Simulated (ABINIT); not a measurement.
# AlP (F-43m) in ABINIT: further runs, part 2 of 3

ABINIT 10.8.3 (patched build). Earlier steps stand in the parts before.

### 3 Equation of state, LDA

File run.abi:

```
# Datasets: one volume each
ndtset 7
getwfk -1
scalecart1 3*0.9795861087
scalecart2 3*0.9864848297
scalecart3 3*0.9932883884
scalecart4 3*1.0000000000
scalecart5 3*1.0066227096
scalecart6 3*1.0131594038
scalecart7 3*1.0196128224

# Pseudopotentials
pp_dirpath "./"
pseudos "P.LDA_PW-JTH.xml, Al.LDA_PW-JTH.xml"

# Structure
acell 3.8544390642 3.8544390642 3.8544390642 Angstrom
rprim
     0.0000000000     0.7071067812     0.7071067812
     0.7071067812     0.0000000000     0.7071067812
     0.7071067812     0.7071067812     0.0000000000
ntypat 2
znucl 15 13
natom 2
typat 1 2
xred
     0.7500000000     0.7500000000     0.7500000000
     0.0000000000     0.0000000000     0.0000000000

# Plane-wave basis
ecut 20.0
pawecutdg 40.0

# k points
kptopt 1
ngkpt 8 8 8
nshiftk 1
shiftk 0.0 0.0 0.0

# Exchange and correlation
ixc 7

# Bands and occupations
nband 8
occopt 3
tsmear 0.05 eV

# SCF cycle
nstep 100
tolvrs 1.0e-9

# Output
iomode 3
prtwf 1
prtden 0
prteig 0
prtebands 0
```

Potentials or basis: JTH PAW LDA v2.0.

The run is started by

```sh
$ abinit run.abi > log 2>&1
```

run.abo:

```text
.Version 10.8.3 of ABINIT
 DATASET    1 : space group F-4 3 m (#216); Bravais cF (face-center cubic)
================================================================================
 Values of the parameters that define the memory need for DATASET  1.
     intxc =       0    ionmov =       0      iscf =      17    lmnmax =       8
     lnmax =       4     mgfft =      30  mpssoang =       2    mqgrid =    3001
     natom =       2  nloc_mem =       2    nspden =       1   nspinor =       1
    nsppol =       1      nsym =      24    n1xccc =       1    ntypat =       2
    occopt =       3   xclevel =       1
       mpw =        1121          nfft =       27000          nkpt =          29
 PAW method is used; the additional fine FFT grid is defined by:
   mgfftf=        45    nfftf =     91125
================================================================================
================================================================================
[... 71 lines left out ...]
 DATASET    7 : space group F-4 3 m (#216); Bravais cF (face-center cubic)
================================================================================
 Values of the parameters that define the memory need for DATASET  7.
     intxc =       0    ionmov =       0      iscf =      17    lmnmax =       8
     lnmax =       4     mgfft =      30  mpssoang =       2    mqgrid =    3001
     natom =       2  nloc_mem =       2    nspden =       1   nspinor =       1
    nsppol =       1      nsym =      24    n1xccc =       1    ntypat =       2
    occopt =       3   xclevel =       1
       mpw =        1254          nfft =       27000          nkpt =          29
 PAW method is used; the additional fine FFT grid is defined by:
   mgfftf=        45    nfftf =     91125
================================================================================
================================================================================

--------------------------------------------------------------------------------
------------- Echo of variables that govern the present computation ------------
--------------------------------------------------------------------------------
 -outvars: echo values of preprocessed input variables --------
            acell      7.2838342003E+00  7.2838342003E+00  7.2838342003E+00 Bohr
              amu      3.09737620E+01  2.69815390E+01
             ecut      2.00000000E+01 Hartree
           getwfk          -1
              ixc           7
           jdtset        1    2    3    4    5    6    7
         kptrlatt        8    0    0      0    8    0      0    0    8
          kptrlen1     5.70811424E+01
          kptrlen2     5.74831355E+01
          kptrlen3     5.78795835E+01
          kptrlen4     5.82706736E+01
          kptrlen5     5.86565834E+01
          kptrlen6     5.90374809E+01
          kptrlen7     5.94135260E+01
            natom           2
            nband           8
           ndtset           7
            ngfft          30      30      30
          ngfftdg          45      45      45
             nkpt          29
            nstep         100
             nsym          24
           ntypat           2
           occopt           3
        pawecutdg      4.00000000E+01 Hartree
           prtden           0
        prtebands           0
           prteig           0
            rprim1     0.0000000000E+00  6.9267198023E-01  6.9267198023E-01
                       6.9267198023E-01  0.0000000000E+00  6.9267198023E-01
                       6.9267198023E-01  6.9267198023E-01  0.0000000000E+00
            rprim2     0.0000000000E+00  6.9755011263E-01  6.9755011263E-01
                       6.9755011263E-01  0.0000000000E+00  6.9755011263E-01
[... 34 lines left out ...]
                       0.0000000000E+00  0.0000000000E+00  0.0000000000E+00
            xcart1     7.5679617888E+00  7.5679617888E+00  7.5679617888E+00
                       0.0000000000E+00  0.0000000000E+00  0.0000000000E+00
            xcart2     7.6212590503E+00  7.6212590503E+00  7.6212590503E+00
                       0.0000000000E+00  0.0000000000E+00  0.0000000000E+00
            xcart3     7.6738211189E+00  7.6738211189E+00  7.6738211189E+00
                       0.0000000000E+00  0.0000000000E+00  0.0000000000E+00
            xcart4     7.7256728343E+00  7.7256728343E+00  7.7256728343E+00
                       0.0000000000E+00  0.0000000000E+00  0.0000000000E+00
            xcart5     7.7768377219E+00  7.7768377219E+00  7.7768377219E+00
                       0.0000000000E+00  0.0000000000E+00  0.0000000000E+00
            xcart6     7.8273380827E+00  7.8273380827E+00  7.8273380827E+00
                       0.0000000000E+00  0.0000000000E+00  0.0000000000E+00
            xcart7     7.8771950835E+00  7.8771950835E+00  7.8771950835E+00
                       0.0000000000E+00  0.0000000000E+00  0.0000000000E+00
             xred      7.5000000000E-01  7.5000000000E-01  7.5000000000E-01
                       0.0000000000E+00  0.0000000000E+00  0.0000000000E+00
            znucl       15.00000   13.00000

================================================================================

 chkinp: Checking input parameters for consistency, jdtset=   1.

 chkinp: Checking input parameters for consistency, jdtset=   2.
[... 40 lines left out ...]
 getcut: wavevector=  0.0000  0.0000  0.0000  ngfft=  45  45  45
         ecut(hartree)=     40.000   => boxcut(ratio)=   2.16598

--- Pseudopotential description ------------------------------------------------
- pspini: atom type   1  psp file is ./P.LDA_PW-JTH.xml
 Pseudopotential format is: paw10
 basis_size (lnmax)=  4 (lmn_size=  8), orbitals=   0   0   1   1
 Spheres core radius: rc_sph= 1.60765221
 Shapefunction is SIN type: shapef(r)=[sin(pi*r/rshp)/(pi*r/rshp)]**2
 Radius for shape functions =  1.60765221
 Compensation charge density is not taken into account in XC energy/potential

- pspini: atom type   2  psp file is ./Al.LDA_PW-JTH.xml
 Pseudopotential format is: paw10
 basis_size (lnmax)=  4 (lmn_size=  8), orbitals=   0   0   1   1
 Spheres core radius: rc_sph= 1.90363307
 Shapefunction is SIN type: shapef(r)=[sin(pi*r/rshp)/(pi*r/rshp)]**2
 Radius for shape functions =  1.60786206
 Compensation charge density is not taken into account in XC energy/potential

  -3.71254888E+01                                ecore*ucvol(ha*bohr**3)
--------------------------------------------------------------------------------

================================================================================

--- !BeginCycle
iteration_state: {dtset: 1, }
solver: {iscf: 17, nstep: 100, nline: 4, wfoptalg: 10, }
tolerances: {tolvrs: 1.00E-09, }
...
[... 1213 lines left out ...]
-Cartesian components of stress tensor (GPa)         [Pressure= -5.3872E+00 GPa]
- sigma(1 1)=  5.38718848E+00  sigma(3 2)=  0.00000000E+00
- sigma(2 2)=  5.38718848E+00  sigma(3 1)=  0.00000000E+00
- sigma(3 3)=  5.38718848E+00  sigma(2 1)=  0.00000000E+00

== END DATASET(S) ==============================================================
================================================================================

 -outvars: echo values of variables after computation  --------
            acell      7.2838342003E+00  7.2838342003E+00  7.2838342003E+00 Bohr
           etotal1    -8.8822515608E+00
           etotal2    -8.8830040754E+00
           etotal3    -8.8833608850E+00
           etotal4    -8.8833612441E+00
           etotal5    -8.8830394694E+00
           etotal6    -8.8824270938E+00
           etotal7    -8.8815538968E+00
            fcart1    -5.2118451918E-31 -1.0423690384E-31  7.2965832686E-31
                       5.2118451918E-31  1.0423690384E-31 -7.2965832686E-31
            fcart2    -1.5526192589E-31  5.1753975296E-32  5.1753975296E-32
                       1.5526192589E-31 -5.1753975296E-32 -5.1753975296E-32
            fcart3     4.1119587908E-31  0.0000000000E+00 -4.1119587908E-31
                      -4.1119587908E-31  0.0000000000E+00  4.1119587908E-31
            fcart4    -0.0000000000E+00 -0.0000000000E+00 -0.0000000000E+00
                      -0.0000000000E+00 -0.0000000000E+00 -0.0000000000E+00
            fcart5    -1.5215585051E-31  5.0718616835E-32  5.0718616835E-32
                       1.5215585051E-31 -5.0718616835E-32 -5.0718616835E-32
[... 38 lines left out ...]
                       0.0000000000E+00  0.0000000000E+00  0.0000000000E+00
           xangst1     4.0047929089E+00  4.0047929089E+00  4.0047929089E+00
                       0.0000000000E+00  0.0000000000E+00  0.0000000000E+00
           xangst2     4.0329966050E+00  4.0329966050E+00  4.0329966050E+00
                       0.0000000000E+00  0.0000000000E+00  0.0000000000E+00
           xangst3     4.0608112539E+00  4.0608112539E+00  4.0608112539E+00
                       0.0000000000E+00  0.0000000000E+00  0.0000000000E+00
           xangst4     4.0882500000E+00  4.0882500000E+00  4.0882500000E+00
                       0.0000000000E+00  0.0000000000E+00  0.0000000000E+00
           xangst5     4.1153252925E+00  4.1153252925E+00  4.1153252925E+00
                       0.0000000000E+00  0.0000000000E+00  0.0000000000E+00
           xangst6     4.1420489326E+00  4.1420489326E+00  4.1420489326E+00
                       0.0000000000E+00  0.0000000000E+00  0.0000000000E+00
           xangst7     4.1684321212E+00  4.1684321212E+00  4.1684321212E+00
                       0.0000000000E+00  0.0000000000E+00  0.0000000000E+00
             xred      7.5000000000E-01  7.5000000000E-01  7.5000000000E-01
                       0.0000000000E+00  0.0000000000E+00  0.0000000000E+00
 Calculation completed.
```

Hardware: 1 thread of Intel Xeon 6975P-C (Granite Rapids), shared host.

Results:

```yaml
Equilibrium_volume: 20.04 Å³/atom
Bulk_modulus: 90 GPa
Pressure_derivative_of_the_bulk_modulus: 4.1
```

Energy against volume, from the lowest point:
| volume (Å³/atom) | energy (meV/atom) |
| --- | --- |
| 19.031 | 15.10 |
| 19.436 | 4.86 |
| 19.841 | 0.00 |
| 20.246 | 0.00 |
| 20.651 | 4.38 |
| 21.056 | 12.71 |
| 21.461 | 24.59 |

Caveat: pressures at fixed basis lie under the slope of the energies. Zero-point motion and thermal expansion aren't in these numbers.

(Part 2 of 3 ends here.)
